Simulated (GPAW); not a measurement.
## RbCl in GPAW: the effect of functional

RbCl:

```
Rb Cl
1.0
     3.93597    0.00000    0.00000
     0.00000    3.93597    0.00000
     0.00000    0.00000    3.93597
Rb Cl
1 1
Direct
  0.00000 0.00000 0.00000
  0.50000 0.50000 0.50000
```

Measurements of this composition are mostly on another form, of space group No. 225.

Alike in all runs:

| Property | Result |
| --- | --- |
| Program | GPAW 26.7.0 |
| Task | band structure |
| Cutoff | 600 eV |
| Basis | pw |
| k mesh | 7 × 7 × 7 |
| Occupations | fermi-dirac, width 0.05 eV |
| Spin | no spin polarisation |

Task: One run gave: gap on the mesh 5.26 eV; pressure 2.4 GPa. Which functional did it use?
A. LDA
B. revPBE
C. PBEsol
D. BLYP
E. r2SCAN

Result: B.

```csv
functional,potentials or basis,gap on the mesh (eV),pressure (GPa)
LDA,the program's PAW data sets (release 1.2.1) made for this functional,4.55,-2.4
PBEsol,PAW data sets generated in the run's folder for this functional,4.79,-0.7
RPBE,the program's PAW data sets (release 1.2.1) made for this functional,5.32,2.8
revPBE,the program's PAW data sets (release 1.2.1) made for this functional,5.26,2.4
BLYP,PAW data sets generated in the run's folder for this functional,5.02,2.1
r2SCAN,GPAW PAW data sets (gpaw-data 1.2.1),5.77,-0.1
```

Caveats: the PAW data sets were made with another functional, which shifts forces and pressure a little (some runs).

Runs at the PBE level aren't shown here.

Wall time of the runs with 2 atoms in the input: LDA band structure, 79 s; BLYP band structure, 80 s; revPBE band structure, 82 s; RPBE band structure, 83 s; PBEsol band structure, 83 s; r2SCAN band structure, 4.6 min. They ran on one thread of Arm Neoverse N1. This isn't a like-for-like benchmark. The hosts were shared, so the times are rough.
